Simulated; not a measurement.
# PtTe (TePt-type): one cell under locks on the spin (series 2), part 3 of 3

What does it cost to force the spins of PtTe (TePt-type) into other sizes and orders? Cell and atoms stay fixed.

DFT PBE+U (U_eff = 7 eV on Pt d), plane waves, PAW, no spin–orbit coupling unless a run says so. The steps go on from the part before.

## (4) Ferrimagnetic site moments held at first, then free

The COD entry's cell or inner coordinates are ideal or old and differ from later refinements, so a difference from it is no clean test against experiment.

input.yaml reads:

```yaml
crystal:
  lattice:
    - [1.98156628, -1.14405782, 13.3220621]
    - [-1.98156628, -1.14405782, 13.3220621]
    - [0.0, -4.5762313, 13.3220621]
  atoms:
    - { symbol: Te, position: [0.598, 0.598, 0.701] }
    - { symbol: Te, position: [0.402, 0.402, 0.799] }
    - { symbol: Pt, position: [0.8703333333, 0.8703333333, 0.5648333334], spin: 2.0 }
    - { symbol: Pt, position: [0.1296666667, 0.1296666667, 0.9351666666], spin: -0.8 }
    - { symbol: Te, position: [0.598, 0.598, 0.201] }
    - { symbol: Te, position: [0.402, 0.402, 0.299] }
    - { symbol: Pt, position: [0.8703333333, 0.8703333333, 0.0648333334], spin: 2.0 }
    - { symbol: Pt, position: [0.1296666667, 0.1296666667, 0.4351666666], spin: -0.8 }
basis:
  ecutwfc: 420
  ecutrho_ratio: 4
kpoints:
  mp_grid: { grid: [6, 6, 6] }
hamiltonian:
  xc: pbe
  hubbard:
    sites:
      - { site: 2, l: d, u_eff: 7.0 }
      - { site: 3, l: d, u_eff: 7.0 }
      - { site: 6, l: d, u_eff: 7.0 }
      - { site: 7, l: d, u_eff: 7.0 }
scf:
  occupations: { method: gaussian, width: 0.05 }
  lower_state_search: "off"
  max_iter: 150
output:
  forces: true
  stress: true
  eigenvalues: true
  populations: true
  hubbard:
    sites:
      - { site: 2, l: d }
      - { site: 3, l: d }
      - { site: 6, l: d }
      - { site: 7, l: d }
magnetization:
  spin_polarized: true
  spin_locking: { lock_spins: true, n_iters: 12 }
```

The lock is temporary (n_iters 12) and is released on the way.

Run with:

```console
dft run input.yaml --threads 4 --pin off --max-ram 6144MiB --backend cpu --events-out ev --progress --plain --runs-dir out
```

The log of the run, shortened:

```text
Warning: output.stress: scf.convergence.dr2_threshold = 1e-7 eV (the SCF's general default) is looser than the 8e-10 eV advised for a printed stress (1e-10 eV for each atom of the cell: 8). What an SCF threshold leaves in a stress goes as its square root, and in the free energy as the [...]
Warning: RAYON_NUM_THREADS=4 ignored (pool sized by the plan → 4); use --threads N
[...]
Te: projections on atomic orbitals take those of the free atom [Kr] 4d10 5s2 5p4, of charge +0.00 (hamiltonian.pseudopotentials.projection_atoms); the dataset's partial waves leave at most 7.8e-6 of an orbital's norm unspanned inside its sphere
[...]
WARN: the starting moments were not kept: the SCF closed with an absolute magnetisation of 2.2e-5 μB, where they sum to 5.6 μB in size (4 sites). That is at most 0.1 of that sum. Measured as dr2_m measures the in/out step, that magnetisation stands 1.9e-11 eV from none, at or under the [...]
  Pt3 d_5D dn     Tr n = 4.6274  λ = 0.845 0.845 0.978 0.978 0.980  [2× xz 0.28 E(1.00) | 2× x2-y2 0.28 E(1.00) | z2 1.00 A1(1.00)]
  Pt6 d_5D: site group C3v (3m)
  Pt6 d_5D up     Tr n = 4.6274  λ = 0.845 0.845 0.978 0.978 0.980  [2× xz 0.28 E(1.00) | 2× x2-y2 0.28 E(1.00) | z2 1.00 A1(1.00)]
  Pt6 d_5D dn     Tr n = 4.6274  λ = 0.845 0.845 0.978 0.978 0.980  [2× xz 0.28 E(1.00) | 2× x2-y2 0.28 E(1.00) | z2 1.00 A1(1.00)]
  Pt7 d_5D: site group C3v (3m)
  Pt7 d_5D up     Tr n = 4.6274  λ = 0.845 0.845 0.978 0.978 0.980  [2× xz 0.28 E(1.00) | 2× x2-y2 0.28 E(1.00) | z2 1.00 A1(1.00)]
  Pt7 d_5D dn     Tr n = 4.6274  λ = 0.845 0.845 0.978 0.978 0.980  [2× xz 0.28 E(1.00) | 2× x2-y2 0.28 E(1.00) | z2 1.00 A1(1.00)]
  Tr n, λ and their labels are of the run-group-symmetrised matrices; stabiliser: 48 of 48 elements of G0×{1,Θ} (closed), max defect 1.9e-6 at τ = 9.2e-5
```

Wall time 80 s (4 threads of Arm Neoverse V2, shared host); peak memory 1.2 GiB.

End state: no gap, pressure 5.5 GPa, no moment over 0.05 μB in any sphere, largest force component 0.42 eV/Å, 12 symmetry operations imposed.

The shells' filling, with natural orbitals sorted by occupation:

```tsv
shell	channel	electrons	over 0.8	0.2 to 0.8	under 0.2
Pt 5d (atom 3)	up	4.63	5	0	0
Pt 5d (atom 3)	down	4.63	5	0	0
```

## (5) Total moment locked at zero, no site moments, 0.00 μB per cell

Edit input.yaml of step 4 so:

```diff
@@ -8,8 +8,8 @@
     - { symbol: Te, position: [0.402, 0.402, 0.799] }
-    - { symbol: Pt, position: [0.8703333333, 0.8703333333, 0.5648333334], spin: 2.0 }
-    - { symbol: Pt, position: [0.1296666667, 0.1296666667, 0.9351666666], spin: -0.8 }
+    - { symbol: Pt, position: [0.8703333333, 0.8703333333, 0.5648333334] }
+    - { symbol: Pt, position: [0.1296666667, 0.1296666667, 0.9351666666] }
     - { symbol: Te, position: [0.598, 0.598, 0.201] }
     - { symbol: Te, position: [0.402, 0.402, 0.299] }
-    - { symbol: Pt, position: [0.8703333333, 0.8703333333, 0.0648333334], spin: 2.0 }
-    - { symbol: Pt, position: [0.1296666667, 0.1296666667, 0.4351666666], spin: -0.8 }
+    - { symbol: Pt, position: [0.8703333333, 0.8703333333, 0.0648333334] }
+    - { symbol: Pt, position: [0.1296666667, 0.1296666667, 0.4351666666] }
 basis:
@@ -44,2 +44,3 @@
   spin_polarized: true
-  spin_locking: { lock_spins: true, n_iters: 12 }
+  initial_magnetization: 0.0
+  spin_locking: { lock_magnetization: hard }
```

The lock stays on to the end, so the result is a constrained state.

Run with:

```console
dft run input.yaml --threads 4 --pin off --max-ram 6144MiB --backend cpu --events-out ev --progress --plain --runs-dir out
```

The log of the run, shortened:

```text
Warning: output.stress: scf.convergence.dr2_threshold = 1e-7 eV (the SCF's general default) is looser than the 8e-10 eV advised for a printed stress (1e-10 eV for each atom of the cell: 8). What an SCF threshold leaves in a stress goes as its square root, and in the free energy as the [...]
Warning: RAYON_NUM_THREADS=4 ignored (pool sized by the plan → 4); use --threads N
[...]
  Pt6 d_5D: site group C3v (3m)
  Pt6 d_5D up     Tr n = 4.6274  λ = 0.845 0.845 0.978 0.978 0.980  [2× xz 0.28 E(1.00) | 3× z2 0.33 E(0.67)]
  Pt6 d_5D dn     Tr n = 4.6274  λ = 0.845 0.845 0.978 0.978 0.980  [2× xz 0.28 E(1.00) | 3× z2 0.33 E(0.67)]
  Pt7 d_5D: site group C3v (3m)
  Pt7 d_5D up     Tr n = 4.6274  λ = 0.845 0.845 0.978 0.978 0.980  [2× xz 0.28 E(1.00) | 3× z2 0.33 E(0.67)]
  Pt7 d_5D dn     Tr n = 4.6274  λ = 0.845 0.845 0.978 0.978 0.980  [2× xz 0.28 E(1.00) | 3× z2 0.33 E(0.67)]
  Tr n, λ and their labels are of the run-group-symmetrised matrices; stabiliser: 48 of 48 elements of G0×{1,Θ} (closed), max defect 4.7e-15 at τ = 2.9e-3
```

Wall time 10 s (4 threads of Arm Neoverse V2, shared host); peak memory 1.1 GiB.

It ends with no gap, pressure 5.5 GPa, no moment over 0.05 μB in any sphere, largest force component 0.42 eV/Å, 24 symmetry operations imposed.

How the shells are filled (orbitals counted by the eigenvalues of the occupation matrices):

```tsv
shell	channel	electrons	over 0.8	0.2 to 0.8	under 0.2
Pt 5d (atom 3)	up	4.63	5	0	0
Pt 5d (atom 3)	down	4.63	5	0	0
```

## (6) Total moment held at first, then free, 4.00 μB per cell

Edit input.yaml of step 5 so:

```diff
@@ -8,8 +8,8 @@
     - { symbol: Te, position: [0.402, 0.402, 0.799] }
-    - { symbol: Pt, position: [0.8703333333, 0.8703333333, 0.5648333334] }
-    - { symbol: Pt, position: [0.1296666667, 0.1296666667, 0.9351666666] }
+    - { symbol: Pt, position: [0.8703333333, 0.8703333333, 0.5648333334], spin: 1.0 }
+    - { symbol: Pt, position: [0.1296666667, 0.1296666667, 0.9351666666], spin: 1.0 }
     - { symbol: Te, position: [0.598, 0.598, 0.201] }
     - { symbol: Te, position: [0.402, 0.402, 0.299] }
-    - { symbol: Pt, position: [0.8703333333, 0.8703333333, 0.0648333334] }
-    - { symbol: Pt, position: [0.1296666667, 0.1296666667, 0.4351666666] }
+    - { symbol: Pt, position: [0.8703333333, 0.8703333333, 0.0648333334], spin: 1.0 }
+    - { symbol: Pt, position: [0.1296666667, 0.1296666667, 0.4351666666], spin: 1.0 }
 basis:
@@ -44,3 +44,3 @@
   spin_polarized: true
-  initial_magnetization: 0.0
-  spin_locking: { lock_magnetization: hard }
+  initial_magnetization: 4.0
+  spin_locking: { lock_magnetization: soft, n_iters: 12 }
```

The lock is temporary (n_iters 12) and is released on the way.

Run with:

```console
dft run input.yaml --threads 4 --pin off --max-ram 6144MiB --backend cpu --events-out ev --progress --plain --runs-dir out
```

The log of the run, shortened:

```text
Warning: output.stress: scf.convergence.dr2_threshold = 1e-7 eV (the SCF's general default) is looser than the 8e-10 eV advised for a printed stress (1e-10 eV for each atom of the cell: 8). What an SCF threshold leaves in a stress goes as its square root, and in the free energy as the [...]
Warning: RAYON_NUM_THREADS=4 ignored (pool sized by the plan → 4); use --threads N
[...]
Te: projections on atomic orbitals take those of the free atom [Kr] 4d10 5s2 5p4, of charge +0.00 (hamiltonian.pseudopotentials.projection_atoms); the dataset's partial waves leave at most 7.8e-6 of an orbital's norm unspanned inside its sphere
[...]
WARN: the starting moments were not kept: the SCF closed with an absolute magnetisation of 1.1e-5 μB, where they sum to 4 μB in size (4 sites). That is at most 0.1 of that sum. Measured as dr2_m measures the in/out step, that magnetisation stands 3.0e-12 eV from none, at or under the [...]
  Pt3 d_5D dn     Tr n = 4.6274  λ = 0.845 0.845 0.978 0.978 0.980  [2× xz 0.28 E(1.00) | 2× x2-y2 0.28 E(1.00) | z2 1.00 A1(1.00)]
  Pt6 d_5D: site group C3v (3m)
  Pt6 d_5D up     Tr n = 4.6274  λ = 0.845 0.845 0.978 0.978 0.980  [2× xz 0.28 E(1.00) | 2× x2-y2 0.28 E(1.00) | z2 1.00 A1(1.00)]
  Pt6 d_5D dn     Tr n = 4.6274  λ = 0.845 0.845 0.978 0.978 0.980  [2× xz 0.28 E(1.00) | 2× x2-y2 0.28 E(1.00) | z2 1.00 A1(1.00)]
  Pt7 d_5D: site group C3v (3m)
  Pt7 d_5D up     Tr n = 4.6274  λ = 0.845 0.845 0.978 0.978 0.980  [2× xz 0.28 E(1.00) | 2× x2-y2 0.28 E(1.00) | z2 1.00 A1(1.00)]
  Pt7 d_5D dn     Tr n = 4.6274  λ = 0.845 0.845 0.978 0.978 0.980  [2× xz 0.28 E(1.00) | 2× x2-y2 0.28 E(1.00) | z2 1.00 A1(1.00)]
  Tr n, λ and their labels are of the run-group-symmetrised matrices; stabiliser: 48 of 48 elements of G0×{1,Θ} (closed), max defect 1.7e-7 at τ = 7.8e-5
```

Run time: 33 s. Hardware: 4 threads of Arm Neoverse V2, shared host; peak memory 1.2 GiB.

It ends with no gap, pressure 5.5 GPa, no moment over 0.05 μB in any sphere, largest force component 0.42 eV/Å, 24 symmetry operations imposed.

How the shells are filled (orbitals counted by the eigenvalues of the occupation matrices):

```tsv
shell	channel	electrons	over 0.8	0.2 to 0.8	under 0.2
Pt 5d (atom 3)	up	4.63	5	0	0
Pt 5d (atom 3)	down	4.63	5	0	0
```

## (7) All runs side by side

The summary covers parts 1 to 3.

Energies count from the lowest free state and have the smearing extrapolated to zero; for held moments they are taken at the target, with the constraint's term.

| start | energy (meV/atom) | gap (eV) | pressure (GPa) | largest moment (μB) | SCF cycles | time |
| --- | --- | --- | --- | --- | --- | --- |
| total moment locked at zero, no site moments, 0.00 μB per cell [held] | 0.0 | metal | 5.5 | 0.00 | 10 | 10 s |
| total moment held at first, then free, 4.00 μB per cell | 0.0 | metal | 5.5 | 0.00 | 24 | 33 s |
| ferromagnetic start, free, natural orbitals of the symmetric run filled by rank (earlier series) | 0.0 | metal | 5.5 | 0.00 | 27 | 55 s |
| ferrimagnetic site moments held at first, then free | 0.0 | metal | 5.5 | 0.00 | 33 | 80 s |
| total moment locked, 8.00 μB per cell [held] | 876.7 | metal | 16.6 | 0.59 | 24 | 51 s |
| site moments held (series factor 0.95; the input gives the size) [held] | 2243.6 | metal | 26.2 | 1.90 | 49 | 78 s |

The 3 free runs end within about 1 meV/atom of each other. So large a U on a 4d or 5d shell is far over usual values; moments found here can be its artefacts. The lock of «total moment locked at zero, no site moments, 0.00 μB per cell» costs nothing: that run ends at the energy of the lowest free state, with its moments gone, so the lock held nothing. The lowest state found need not be the ground state, and the geometry wasn't relaxed for any of them. Spin–orbit coupling is left out.
